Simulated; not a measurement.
## A series in volume scale on YHSe

Results calculated with an electronic-structure code, not measured. Free energy against uniform scaling of the volume at fixed shape and fractions; periodic cell, basis, potentials, k mesh and filling as listed.

The cell before it is scaled or strained (space group P-6m2, No. 187):
```
CELL_PARAMETERS angstrom
3.84090 0.00000 0.00000
-1.92050 3.32630 0.00000
0.00000 0.00000 3.91560
ATOMIC_POSITIONS crystal
Y 0.00000 0.00000 0.00000
H 0.33333 0.66667 0.00000
Se 0.66667 0.33333 0.50000
```

Settings of every row: functional PBEsol; dispersion none; potentials all-electron LAPW; k mesh 6x6x6; k shift 0x0x0; occupations fermi dirac; smearing width 0.02 eV; spin none.

Limits: the cell comes from a prototype or a list of computed structures and needn't be the stable phase.

| row | volume scale | V (Å³/atom) | energy above lowest point (meV/atom) |
| --- | --- | --- | --- |
| 1 | 0.94 | 15.675 | 1.6 |
| 2 | 0.97 | 16.175 | 0 |
| 3 | 1 | 16.675 | 6.8 |
| 4 | 1.03 | 17.175 | ? |
| 5 | 1.06 | 17.676 | 40.7 |

Question: what energy above lowest point should row 4 give?

Worked fit of energy above lowest point. Take u = (V_r/V)^(2/3) − 1 with V_r = 16.425 Å³ an atom, which is twice the finite (Eulerian) strain; such expansions in the strain, on which the Birch-Murnaghan equation of state is built, carry the rest volume and the bulk modulus. The shown rows have u = 0.03165, 0.01028, -0.01002, -0.04776. Least squares give energy above lowest point = 2.44 − 335.4 × u + 9750 × u² meV/atom; a straight line predicts inner rows, each left out in turn, worse (root mean square 9.6 against 0.047 meV/atom). All shown rows lie on it to the printed digit. Its lowest point lies at u = 0.0172, or V = 16.01 Å³ an atom, and the curvature there gives the bulk modulus at fixed shape and fractions, B = (4/9)(1 + u)² E″(u)/V = 89.7 GPa. Letting shape and atoms relax would as a rule lower it, by much in layered, chain or molecular crystals. The withheld row has u = -0.02933, so the fit gives 2.44 − 335.4 × (-0.02933) + 9750 × (-0.02933)² = 20.7 meV/atom.

The calculation gave 20.7 meV/atom. The fit meets it to the printed digit.

Time and hardware: 5 timed runs behind this (inputs of 3 atoms) took 20 s of wall time each, on one thread of Arm Neoverse V2. The hosts were shared, so the times are rough. The program was a development build.
